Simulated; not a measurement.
The system is Cl.

```
CELL_PARAMETERS angstrom
3.14500 -2.25000 0.00000
3.14500 2.25000 0.00000
0.00000 0.00000 8.21000
ATOMIC_POSITIONS crystal
Cl 0.37000 0.63000 0.40000
Cl 0.13000 0.87000 0.90000
Cl 0.63000 0.37000 0.60000
Cl 0.87000 0.13000 0.10000
```

Base run:

* Program: an electronic-structure code
* Functional: PBE
* Potentials or basis: all-electron LAPW, scalar-relativistic
* Cutoff: 282 eV
* Density cutoff: 1129 eV
* Basis error allowed: 0.002 eV/atom
* k mesh: 7 × 7 × 4
* Occupations: fermi-dirac, width 0.05 eV
* Spin: no spin polarisation

Its results: band gap on the k mesh 2.50 eV, indirect (least direct gap 2.56 eV); pressure 0.7 GPa; largest force 0.097 eV/Å.

Task: After a change of settings the same cell gave: band gap on the k mesh 2.88 eV, indirect (least direct gap 2.93 eV); pressure -0.7 GPa; largest force 0.201 eV/Å. Which change was it?
A. functional from PBE to PBEsol
B. functional from PBE to r2SCAN
C. basis error allowed from 0.002 eV/atom to 0.001 eV/atom
D. functional from PBE to PBEsol; potentials or basis from all-electron LAPW, scalar-relativistic to all-electron PAW datasets made for the crystal

Result: B.

r2SCAN gives the wider gap, since meta-GGAs in the generalised Kohn-Sham scheme recover part of the derivative discontinuity.

Not every run made on this cell is shown here.

Time and hardware: 8 timed runs behind this (inputs of 4 atoms) needed 23 to 74 s of wall time each (median 27 s), on 2 threads of various Arm Neoverse and Intel Xeon processors. Among them: PBEsol single point, 23 s; PBEsol band structure (3 runs), 24 to 74 s each. The times give a sense of scale, and aren't a controlled comparison. The hosts were shared, so the times are rough. The program was a development build.
